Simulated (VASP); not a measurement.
# SnS (Fm-3m) in VASP: settings compared

The runs below take SnS through QSGW0 quasiparticle levels, core levels, with PBEsol, revPBE+D3(BJ).

Everything below comes from runs of VASP 6.6.1. Logs are shortened: lines on timing, memory, paths and dates and some standing lists are left out, and cuts for length are marked.

## 1. Starting point

It takes space group Fm-3m (No. 225, cubic). Conventional cell: a = 5.800 Å, b = 5.800 Å, c = 5.800 Å, α = 90.00°, β = 90.00°, γ = 90.00°. Around Sn (site symmetry m-3m) lie 6 S at 2.90 Å. S (site symmetry m-3m) is surrounded by 6 Sn at 2.90 Å.

Measurements of this composition are mostly on another form, of space group No. 62.

## 2. QSGW0 quasiparticle levels, PBEsol

POSCAR

```
SnS
1.0
    0.0000000000      2.9000000000      2.9000000000
    2.9000000000      0.0000000000      2.9000000000
    2.9000000000      2.9000000000      0.0000000000
Sn S
1 1
Direct
    0.5000000000      0.5000000000      0.5000000000
    0.0000000000      0.0000000000      0.0000000000
```

INCAR.step1

```
SYSTEM = SnS
PREC = Accurate
ENCUT = 450
EDIFF = 1E-8
ISMEAR = 0
SIGMA = 0.01
LREAL = .FALSE.
LASPH = .TRUE.
NELM = 100
ALGO = Normal
LWAVE = .TRUE.
LCHARG = .FALSE.
GGA = PS
```

INCAR.step2

```
SYSTEM = SnS
PREC = Accurate
ENCUT = 450
EDIFF = 1E-8
ISMEAR = 0
SIGMA = 0.01
LREAL = .FALSE.
LASPH = .TRUE.
NELM = 1
ALGO = Exact
LWAVE = .TRUE.
LCHARG = .FALSE.
GGA = PS
NBANDS = 74
LOPTICS = .TRUE.
ISTART = 1
```

INCAR.step3

```
SYSTEM = SnS
PREC = Accurate
ENCUT = 450
EDIFF = 1E-8
ISMEAR = 0
SIGMA = 0.01
LREAL = .FALSE.
LASPH = .TRUE.
ALGO = QPGW0
LWAVE = .FALSE.
LCHARG = .FALSE.
GGA = PS
NELMGW = 4
NBANDS = 74
ENCUTGW = 100
NOMEGA = 64
PRECFOCK = Fast
ISTART = 1
NBANDSGW = 22
```

KPOINTS

```
Automatic mesh
0
G
  4 4 4
  0 0 0
```

Potentials or basis: VASP PAW PBE potentials, release 64 (Sn_d_GW, S_GW).

Started as:

```console
cat potpaw_PBE.64/Sn_d_GW/POTCAR potpaw_PBE.64/S_GW/POTCAR > POTCAR
cp INCAR.step1 INCAR
mpirun -np 1 vasp_std > vasp.out
cp INCAR.step2 INCAR
mpirun -np 1 vasp_std > vasp.out
cp INCAR.step3 INCAR
mpirun -np 1 vasp_std > vasp.out
```

OUTCAR:

```text
SYSTEM = SnS
   PREC = Accurate
   ENCUT = 450
   EDIFF = 1E-8
   ISMEAR = 0
   LREAL = .FALSE.
   LASPH = .TRUE.
   GGA = PS
   NELMGW = 4
   ENCUTGW = 100
   PRECFOCK = Fast
   ISTART = 1

 ion  position               nearest neighbor table
   1  0.500  0.500  0.500-
   2  0.000  0.000  0.000-

  LATTYP: Found a face centered cubic cell.
 ALAT       =     5.8000000000

  Lattice vectors:

 A1 = (   0.0000000000,   2.9000000000,   2.9000000000)
 A2 = (   2.9000000000,   0.0000000000,   2.9000000000)
 A3 = (   2.9000000000,   2.9000000000,   0.0000000000)

Analysis of symmetry for initial positions (statically):
=====================================================================
 Subroutine PRICEL returns:
 Original cell was already a primitive cell.

 Routine SETGRP: Setting up the symmetry group for a
 face centered cubic supercell.

 Subroutine GETGRP returns: Found 48 space group operations
 (whereof 48 operations were pure point group operations)
 out of a pool of 48 trial point group operations.

The static configuration has the point symmetry O_h .

Analysis of symmetry for dynamics (positions and initial velocities):
=====================================================================
 Subroutine PRICEL returns:
 Original cell was already a primitive cell.

 Routine SETGRP: Setting up the symmetry group for a
 face centered cubic supercell.

 Subroutine GETGRP returns: Found 48 space group operations
 (whereof 48 operations were pure point group operations)
 out of a pool of 48 trial point group operations.

The dynamic configuration has the point symmetry O_h .

 Subroutine INISYM returns: Found 48 space group operations
 (whereof 48 operations are pure point group operations),
 and found     1 'primitive' translations

----------------------------------------------------------------------------------------

                                     Primitive cell

  volume of cell :      48.7780

  direct lattice vectors                    reciprocal lattice vectors
     0.000000000  2.900000000  2.900000000    -0.172413793  0.172413793  0.172413793
     2.900000000  0.000000000  2.900000000     0.172413793 -0.172413793  0.172413793
     2.900000000  2.900000000  0.000000000     0.172413793  0.172413793 -0.172413793

  length of vectors
     4.101219331  4.101219331  4.101219331     0.298629450  0.298629450  0.298629450

  position of ions in fractional coordinates (direct lattice)
     0.500000000  0.500000000  0.500000000
     0.000000000  0.000000000  0.000000000

  ion indices of the primitive-cell ions
   primitive index   ion index
                 1           1
                 2           2

----------------------------------------------------------------------------------------

 KPOINTS: Automatic mesh

Automatic generation of k-mesh.
 Grid dimensions read from file:
 generate k-points for:    4    4    4

 Generating k-lattice:

  Cartesian coordinates                     Fractional coordinates (reciprocal lattice)
    -0.043103448  0.043103448  0.043103448     0.250000000  0.000000000  0.000000000
     0.043103448 -0.043103448  0.043103448     0.000000000  0.250000000  0.000000000
     0.043103448  0.043103448 -0.043103448     0.000000000  0.000000000  0.250000000

  Length of vectors
     0.074657362  0.074657362  0.074657362

  Shift w.r.t. Gamma in fractional coordinates (k-lattice)
     0.000000000  0.000000000  0.000000000

 Subroutine IBZKPT returns following result:
 ===========================================

 Found      8 irreducible k-points:

 Following reciprocal coordinates:
            Coordinates               Weight
  0.000000  0.000000  0.000000      1.000000
  0.250000  0.000000  0.000000      8.000000
  0.500000  0.000000  0.000000      4.000000
  0.250000  0.250000  0.000000      6.000000
  0.500000  0.250000  0.000000     24.000000
 -0.250000  0.250000  0.000000     12.000000
  0.500000  0.500000  0.000000      3.000000
 -0.250000  0.500000  0.250000      6.000000
   k-points           NKPTS =      8   k-points in BZ     NKDIM =     64   number of bands    NBANDS=     74
   number of dos      NEDOS =    301   number of ions     NIONS =      2
   total plane-waves  NPLWV =  21952
   dimension x,y,z NGX =    28 NGY =   28 NGZ =   28
   dimension x,y,z NGXF=    56 NGYF=   56 NGZF=   56
   ions per type =               1   1
   NGX,Y,Z   is equivalent  to a cutoff of  11.35, 11.35, 11.35 a.u.
   NGXF,Y,Z  is equivalent  to a cutoff of  22.70, 22.70, 22.70 a.u.
 SYSTEM =  SnS
   PREC   = accura    normal or accurate (medium, high low for compatibility)
   ISTART =      1    job   : 0-new  1-cont  2-samecut
   ICHARG =      0    charge: 1-file 2-atom 10-const
   ISPIN  =      1    spin polarized calculation?
   LNONCOLLINEAR =      F non collinear calculations
   LSORBIT =      F    spin-orbit coupling
   LASPH  =      T    aspherical Exc in radial PAW
   ENCUT  =  450.0 eV  33.07 Ry    5.75 a.u.   7.09  7.09  7.09*2*pi/ulx,y,z
   NELM   =     60;   NELMIN=  2; NELMDL=  0     # of ELM steps
   EDIFF  = 0.1E-07   stopping-criterion for ELM
   LREAL  =      F    real-space projection
   EDIFFG = 0.1E-06   stopping-criterion for IOM
   NSW    =      0    number of steps for IOM
   IBRION =     -1    ionic relax: 0-MD 1-quasi-New 2-CG
   NFREE  =      0    steps in history (QN), initial steepest desc. (CG)
   ISIF   =      0    stress and relaxation
   ISYM   =      3    0-nonsym 1-usesym 2-fastsym
   POTIM  = 0.5000    time-step for ionic-motion
   TEBEG  =    0.0;   TEEND  =   0.0 temperature during run
   PSTRESS=    0.0 pullay stress
   NELECT =      20.0000    total number of electrons
   NUPDOWN=      -1.0000    fix difference up-down
   EMIN   =  10.00;   EMAX   =-10.00  energy-range for DOS
   EFERMI =   0.00;   METHOD = LEGACY
   ISMEAR =     0;   SIGMA  =   0.01  broadening in eV -4-tet -1-fermi 0-gaus
   EFERMI_NEDOS =   21; number of points for ismear=-14 and -15
   IALGO  =     38    algorithm
   IMIX   =      4    mixing-type and parameters
     AMIX     =   0.40;   BMIX     =  1.00
     AMIX_MAG =   1.60;   BMIX_MAG =  1.00
  volume/ion in A,a.u.               =      24.39       164.59
  Fermi-wavevector in a.u.,A,eV,Ry     =   1.216214  2.298312 20.125434  1.479178
  Thomas-Fermi vector in A             =   2.351576
   LORBIT       =      0    0 simple, 1 ext, 2 COOP (PROOUT), +10 PAW based schemes
   GGA     = PS    functional components
   LHFCALC =     T    Hartree Fock is set to
   PRECFOCK=fast      Normal, Fast or Accurate (Low or Medium for compatibility)
   ENCUT4O =  -1.0   cutoff for four orbital integrals eV
   NKREDX  =     1    reduce k-point grid by
   NKREDY  =     1    reduce k-point grid by
   NKREDZ  =     1    reduce k-point grid by
   AEXX    =    1.0000 exact exchange contribution
   HFSCREEN=    0.0000 screening length (either q_TF or 0.3 A-1)
   HFSCREENC=   0.0000 screening length for correlation (either q_TF or 0.3 A-1)
   ENCUTFOCK=  -1.0 apply spherical cutoff to Coloumb kernel
   IVDW    =     0    specifies the selected vdW correction
   LEPSILON=     F    determine dielectric tensor
   LRPA    =     F    only Hartree local field effects (RPA)
   LRPAFORCE           =     F    calculate RPA forces
   ENCUTGW             = 100.0    cutoff for response function in eV
   ENCUTGWSOFT         =  80.0    soft cutoff for Coulomb kernel in GW response function in eV
   ENCUTLF             =  -1.0    cutoff for local field effects
   NELMGW              =     4    number of iterations in solving QP/BSE equation
   NELMHF              =     1    number of iterations in the inner HF iteration
   NKREDLFX            =     1    NKREDLFY  =   1   NKREDLFZ  =   1
 non-spin polarized calculation
 Gauss-broadening in eV      SIGMA  =   0.01
  energy-cutoff  :      450.00
  volume of cell :       48.78
 maximum number of plane-waves:      1067
  NGX = 16; NGY = 16; NGZ = 16
   NGX = 15   NGY = 15   NGZ = 15
 maximum number of plane-waves:       125
 NGX is ok and might be reduce to    14

 QP shifts <psi_nk| G(iteration)W_0 |psi_nk>: iteration 1
 for sc-GW calculations column KS-energies equals QP-energies in previous step
 and V_xc(KS)=  KS-energies - (<T + V_ion + V_H > + <T+V_H+V_ion>^1  + <V_x>^1)

 k-point   1 :       0.0000    0.0000    0.0000
  band No.  KS-energies  QP-energies   sigma(KS)   V_xc(KS)     V^pw_x(r,r')   Z            occupation Imag(sigma)

      1     -16.4184     -18.4490     -20.6662     -17.4507     -27.0006       0.6315       2.0000       1.0751
      2     -16.4184     -18.4490     -20.6662     -17.4507     -27.0006       0.6315       2.0000       1.0751
      3     -16.4184     -18.4490     -20.6662     -17.4507     -27.0006       0.6315       2.0000       1.0751
      4     -16.4141     -18.4972     -20.7353     -17.4709     -27.0723       0.6381       2.0000       1.1199
      5     -16.4141     -18.4972     -20.7353     -17.4709     -27.0723       0.6381       2.0000       1.1199
      6      -8.9057      -8.7881     -12.2656     -12.4665     -20.3750       0.5855       2.0000       1.2702
[... 181 lines left out ...]
      6      -7.4103      -7.3379     -13.4901     -13.6076     -21.1255       0.6166       2.0000       0.9985
[... 14 lines left out ...]
     21      20.9447      21.4175      -9.7240     -10.3726      -3.2746       0.7288       0.0000      -1.0734
     22      21.8427      22.2256      -8.9769      -9.4732      -2.7858       0.7715       0.0000      -1.2409

 QP shifts <psi_nk| G(iteration)W_0 |psi_nk>: iteration 1

 k-point   1 :       0.0000    0.0000    0.0000
  band No. DFT-energies  QP-energies  QP-e(diag)   sigma(DFT)    Z            occupation

      1     -16.4184     -18.4974     -18.4490     -19.6340       0.6315       2.0000
      2     -16.4184     -18.4974     -18.4490     -19.6340       0.6315       2.0000
      3     -16.4184     -18.4492     -18.4490     -19.6340       0.6315       2.0000
      4     -16.4141     -18.4492     -18.4972     -19.6785       0.6381       2.0000
      5     -16.4141     -18.4492     -18.4972     -19.6785       0.6381       2.0000
      6      -8.9057      -8.8227      -8.7881      -8.7048       0.5855       2.0000
[... 183 lines left out ...]
      6      -7.4103      -7.3441      -7.3379      -7.2929       0.6166       2.0000
[... 14 lines left out ...]
     21      20.9447      21.4263      21.4175      21.5934       0.7288       0.0000
     22      21.8427      22.2256      22.2256      22.3390       0.7715       0.0000

 QP shifts <psi_nk| G(iteration)W_0 |psi_nk>: iteration 2

 k-point   1 :       0.0000    0.0000    0.0000
  band No. DFT-energies  QP-energies  QP-e(diag)   sigma(DFT)    Z            occupation

      1     -18.4974     -19.2182     -19.2179     -19.6284       0.6370       2.0000
      2     -18.4974     -19.2182     -19.2179     -19.6284       0.6370       2.0000
      3     -18.4492     -19.1658     -19.1657     -19.5837       0.6316       2.0000
      4     -18.4492     -19.1658     -19.1657     -19.5837       0.6316       2.0000
      5     -18.4492     -19.1658     -19.1657     -19.5837       0.6316       2.0000
      6      -8.8227      -8.8297      -8.8165      -8.8121       0.5822       2.0000
[... 183 lines left out ...]
      6      -7.3441      -7.3484      -7.3470      -7.3488       0.6166       2.0000
[... 14 lines left out ...]
     21      21.4263      21.4916      21.4895      21.5130       0.7283       0.0000
     22      22.2256      22.2806      22.2799      22.2965       0.7665       0.0000

 QP shifts <psi_nk| G(iteration)W_0 |psi_nk>: iteration 3

 k-point   1 :       0.0000    0.0000    0.0000
  band No. DFT-energies  QP-energies  QP-e(diag)   sigma(DFT)    Z            occupation

      1     -19.2182     -19.4738     -19.4734     -19.6202       0.6348       2.0000
      2     -19.2182     -19.4738     -19.4734     -19.6202       0.6348       2.0000
      3     -19.1658     -19.4224     -19.4222     -19.5745       0.6274       2.0000
      4     -19.1658     -19.4224     -19.4222     -19.5745       0.6274       2.0000
      5     -19.1658     -19.4224     -19.4222     -19.5745       0.6274       2.0000
      6      -8.8297      -8.8573      -8.8482      -8.8615       0.5829       2.0000
[... 183 lines left out ...]
      6      -7.3484      -7.3897      -7.3876      -7.4120       0.6168       2.0000
[... 14 lines left out ...]
     21      21.4916      21.4913      21.4884      21.4871       0.7280       0.0000
     22      22.2806      22.2964      22.2954      22.2999       0.7652       0.0000

 QP shifts <psi_nk| G(iteration)W_0 |psi_nk>: iteration 4

 k-point   1 :       0.0000    0.0000    0.0000
  band No. DFT-energies  QP-energies  QP-e(diag)   sigma(DFT)    Z            occupation

      1     -19.4738     -19.5776     -19.5770     -19.6364       0.6350       2.0000
      2     -19.4738     -19.5776     -19.5770     -19.6364       0.6350       2.0000
      3     -19.4224     -19.5278     -19.5277     -19.5900       0.6281       2.0000
      4     -19.4224     -19.5278     -19.5277     -19.5900       0.6281       2.0000
      5     -19.4224     -19.5278     -19.5277     -19.5900       0.6281       2.0000
      6      -8.8573      -8.8817      -8.8731      -8.8843       0.5827       2.0000
[... 182 lines left out ...]
      5     -19.3971     -19.4997     -19.4987     -19.5570       0.6356       2.0000
      6      -7.3897      -7.4249      -7.4224      -7.4427       0.6161       2.0000
[... 14 lines left out ...]
     21      21.4913      21.4872      21.4842      21.4816       0.7281       0.0000
     22      22.2964      22.3036      22.3025      22.3043       0.7651       0.0000
```

Wall time 30 min (1 thread of AMD EPYC 7R43 (Zen 3), shared host); peak memory 0.51 GiB.

What came out:

| Item | Value |
| --- | --- |
| Band gap on the k mesh, mean-field level | 0.69 eV, direct |
| Quasiparticle gap | 0.83 eV |
| Least direct quasiparticle gap | 0.83 eV |

Quasiparticle gap after each update of the energies (eV): 0.84, 0.87, 0.85, 0.83

Caveat: the k mesh is coarse (spacing up to 0.47 Å⁻¹), so the values aren't converged; bands, screening cutoff and mesh are small and nothing is extrapolated, so the quasiparticle values aren't converged; spin-orbit coupling is left out, which moves the levels of the heavy elements.

(Continued in part 2 of 2.)
